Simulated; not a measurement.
**Density of states of Al3V**

Space group I4/mmm (No. 139). a = 3.741 Å, b = 3.741 Å, c = 8.238 Å, α = 90.00°, β = 90.00°, γ = 90.00°
```tsv
atom	site	symmetry	x	y	z
Al	2b	4/mmm	0.5000	0.5000	0.0000
Al	4d	-4m2	0.0000	0.5000	0.2500
V	2a	4/mmm	0.0000	0.0000	0.0000
```

The runs use the primitive cell with vectors (-1.871, 1.871, 4.119), (1.871, -1.871, 4.119), (1.871, 1.871, -4.119) Å, to which the k mesh refers.

Structure from Materials Project entry mp-2554 (possibly hypothetical), not relaxed further.

Level of theory: DFT, LDA, all-electron LAPW, scalar-relativistic.

Sampling and basis: a Γ-centred 15×15×15 k mesh, Fermi–Dirac smearing of 0.05 eV, basis error target 1 meV/atom, no spin polarisation.

States per eV and cell, averaged over 0.6 eV, from -10.0 to 1.2 eV, with energies (bin centres) from the Fermi level; empty bins are left out. The partial columns, the largest 5 alone, are projections on Löwdin-orthogonalised atomic shells (those that the program's projection atoms carry: the occupied ones and, for some elements, an empty d or f shell; other empty shells have no column), summed over atoms of an element. Weights on diffuse s and p shells depend on that basis and aren't pure angular character.

```json
{"E (eV)": "-9.8", "total": "0.42", "Al 3p": "0.16", "V 3d": "0.00", "Al 3s": "0.19", "V 4s": "0.05", "V 3p": "0.00"}
{"E (eV)": "-9.2", "total": "0.57", "Al 3p": "0.25", "V 3d": "0.00", "Al 3s": "0.25", "V 4s": "0.04", "V 3p": "0.00"}
{"E (eV)": "-8.6", "total": "0.65", "Al 3p": "0.31", "V 3d": "0.01", "Al 3s": "0.28", "V 4s": "0.03", "V 3p": "0.00"}
{"E (eV)": "-8.0", "total": "0.78", "Al 3p": "0.39", "V 3d": "0.02", "Al 3s": "0.32", "V 4s": "0.03", "V 3p": "0.01"}
{"E (eV)": "-7.4", "total": "0.78", "Al 3p": "0.41", "V 3d": "0.03", "Al 3s": "0.29", "V 4s": "0.03", "V 3p": "0.01"}
{"E (eV)": "-6.8", "total": "1.00", "Al 3p": "0.54", "V 3d": "0.06", "Al 3s": "0.35", "V 4s": "0.02", "V 3p": "0.01"}
{"E (eV)": "-6.2", "total": "0.81", "Al 3p": "0.45", "V 3d": "0.07", "Al 3s": "0.26", "V 4s": "0.02", "V 3p": "0.00"}
{"E (eV)": "-5.6", "total": "0.98", "Al 3p": "0.55", "V 3d": "0.09", "Al 3s": "0.28", "V 4s": "0.04", "V 3p": "0.00"}
{"E (eV)": "-5.0", "total": "1.24", "Al 3p": "0.66", "V 3d": "0.13", "Al 3s": "0.38", "V 4s": "0.04", "V 3p": "0.01"}
{"E (eV)": "-4.4", "total": "1.21", "Al 3p": "0.69", "V 3d": "0.17", "Al 3s": "0.29", "V 4s": "0.04", "V 3p": "0.01"}
{"E (eV)": "-3.8", "total": "1.31", "Al 3p": "0.83", "V 3d": "0.20", "Al 3s": "0.22", "V 4s": "0.04", "V 3p": "0.01"}
{"E (eV)": "-3.2", "total": "1.50", "Al 3p": "0.88", "V 3d": "0.30", "Al 3s": "0.25", "V 4s": "0.03", "V 3p": "0.01"}
{"E (eV)": "-2.6", "total": "1.92", "Al 3p": "1.04", "V 3d": "0.52", "Al 3s": "0.29", "V 4s": "0.03", "V 3p": "0.01"}
{"E (eV)": "-2.0", "total": "2.65", "Al 3p": "1.33", "V 3d": "1.00", "Al 3s": "0.23", "V 4s": "0.03", "V 3p": "0.01"}
{"E (eV)": "-1.4", "total": "3.26", "Al 3p": "1.38", "V 3d": "1.61", "Al 3s": "0.18", "V 4s": "0.03", "V 3p": "0.01"}
{"E (eV)": "-0.8", "total": "2.70", "Al 3p": "0.68", "V 3d": "1.83", "Al 3s": "0.10", "V 4s": "0.02", "V 3p": "0.00"}
{"E (eV)": "-0.2", "total": "1.39", "Al 3p": "0.19", "V 3d": "1.15", "Al 3s": "0.02", "V 4s": "0.00", "V 3p": "0.00"}
{"E (eV)": "0.4", "total": "1.52", "Al 3p": "0.29", "V 3d": "1.11", "Al 3s": "0.05", "V 4s": "0.02", "V 3p": "0.00"}
{"E (eV)": "1.0", "total": "4.35", "Al 3p": "0.78", "V 3d": "3.13", "Al 3s": "0.17", "V 4s": "0.14", "V 3p": "0.00"}
```

Problem. Which of the resolved shells contributes most within 0.3 eV of the Fermi level?

Solution. V 3d, with 84 % of all states there; Al 3p follows with 13 %.

Problem. Where is the centre of the filled V 3d states between -14 eV and the top of the filled states?

Solution. -1.77 eV from the Fermi level.

Run time: the run behind this (4 atoms in its input) took 2.2 min of wall time on one thread (processor not recorded). Command: `dft run input.yaml --threads 1 --pin off --max-ram 4096MiB --backend cpu --events-out ev --progress --plain --runs-dir out`. The program was a development build.
